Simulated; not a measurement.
Ti2CN, 4 atoms in the cell. Symmetry: R-3m, No. 166, trigonal system. Conventional cell: a = 3.027 Å, b = 3.027 Å, c = 14.867 Å, α = 90.00°, β = 90.00°, γ = 120.00°. Ti (site symmetry 3m) has 3 C at 2.14 Å and 3 N at 2.15 Å as nearest neighbours. N (site symmetry -3m) is surrounded by 6 Ti at 2.15 Å. Around C (site symmetry -3m) lie 6 Ti at 2.14 Å. The cell comes from a database or a generator and needn't be the stable form of this composition.

```yaml
Program: an electronic-structure code
Task: band structure
Functional: HSE06
Potentials_or_basis: built-in PAW
Cutoff: "420 eV (not typed: the program's choice for these potentials)"
k_mesh: 8 × 8 × 8
Occupations: fermi-dirac, width 0.05 eV
Spin: no spin polarisation
Path: "[[\"G\", \"L\", \"B1\"], [\"B\", \"Z\", \"G\", \"X\"], [\"Q\", \"F\", \"P1\", \"Z\"], [\"L\", \"P\"]]"
Points_for_each_segment_of_the_path: 4
```

Hardware: 1 × NVIDIA H100 80GB HBM3 with 2 threads of AMD EPYC 7R13 Processor (Zen 3), on a shared host.

Question: Estimate the wall time of this run.

Answer: Wall time 3.5 min on 1 × NVIDIA H100 80GB HBM3 with 2 threads of AMD EPYC 7R13 Processor (Zen 3), with other jobs on the host, peak memory 4.8 GiB. Counts: scf iterations 22, plane waves 779, k points 65, bands 27.
